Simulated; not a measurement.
# SiO2: the cost of one run

Program: an electronic-structure code. Level of theory: DFT PBE, scalar-relativistic, plane waves, PAW. These are calculated values, not measurements.

1 further run of the same task is left out (set aside as unsound or not needed).

## 1. Starting point

The structure is tetragonal, space group P4_2/mnm (No. 136). Conventional cell: a = 4.236 Å, b = 4.236 Å, c = 2.690 Å, α = 90.00°, β = 90.00°, γ = 90.00°. Si (site symmetry mmm) is surrounded by 6 O at 1.77 to 1.84 Å. Around O (site symmetry m2m) lie 3 Si at 1.77 to 1.84 Å.

Structure file:

```
CELL_PARAMETERS angstrom
4.23612 0.00000 0.00000
0.00000 4.23612 0.00000
0.00000 0.00000 2.69048
ATOMIC_POSITIONS crystal
Si 0.50000 0.50000 0.50000
Si 0.00000 0.00000 0.00000
O 0.69302 0.69302 0.00000
O 0.19302 0.80698 0.50000
O 0.30698 0.30698 0.00000
O 0.80698 0.19302 0.50000
```

It goes back to an entry of the Materials Project, which need not be the stable form.

It is the result of an earlier relaxation at this level (volume 8.05 Å³/atom; gap on the mesh: 5.04 eV).

## 2. Zero of energy

Reference values: F = -3547.0190 eV; pressure 0.00 GPa; largest force 0.000 eV/Å; gap on the mesh 5.04 eV. It was computed beforehand with the settings of the runs below.

## 3. Breaking the symmetry

All atoms moved at random, sigma 0.25 Å a component. Displacements in the unstrained cell, with the mean shift removed:

| atom | ux (Å) | uy (Å) | uz (Å) |
| --- | --- | --- | --- |
| Si1 | 0.046 | -0.125 | -0.060 |
| Si2 | 0.014 | 0.409 | -0.306 |
| O3 | 0.153 | 0.141 | 0.078 |
| O4 | -0.276 | -0.052 | 0.142 |
| O5 | -0.045 | 0.187 | -0.004 |
| O6 | 0.108 | -0.561 | 0.150 |

## 4. The disturbed cell, one point

Contents of input.yaml:

```yaml
crystal:
  lattice:
    - [4.2361165343, 0.0, 0.0]
    - [0.0, 4.2361165343, 0.0]
    - [0.0, 0.0, 2.6904781063]
  atoms:
    - { symbol: Si, position: [0.5108140264, 0.4704877072, 0.4775887559] }
    - { symbol: Si, position: [0.0033286205, 0.0965630936, -0.1136780219] }
    - { symbol: O, position: [0.7292153372, 0.7264141104, 0.0291041425] }
    - { symbol: O, position: [0.1278380697, 0.7947910041, 0.5529287117] }
    - { symbol: O, position: [0.296427219, 0.35113331, -0.0015455018] }
    - { symbol: O, position: [0.8323767272, 0.0606107748, 0.5556019136] }
basis:
  ecutwfc: 420
kpoints:
  mp_grid: { grid: [6, 6, 8] }
hamiltonian:
  xc: pbe
scf:
  occupations: { method: gaussian, width: 0.05 }
output:
  forces: true
  stress: true
  eigenvalues: true
  write_density: true
  write_potential: true
  elf: true
  volumetric_format: npy
```

Run with:

```console
$ dft run input.yaml --threads 2 --pin off --max-ram 5120MiB --backend cpu --events-out ev --progress --plain --runs-dir out
```

Q: Estimate wall time and peak memory on 2 threads of Intel Xeon Platinum 8259CL at 2.50GHz (Skylake/Cascade Lake), shared host.

About 9.7 s, with a peak of 0.48 GiB.
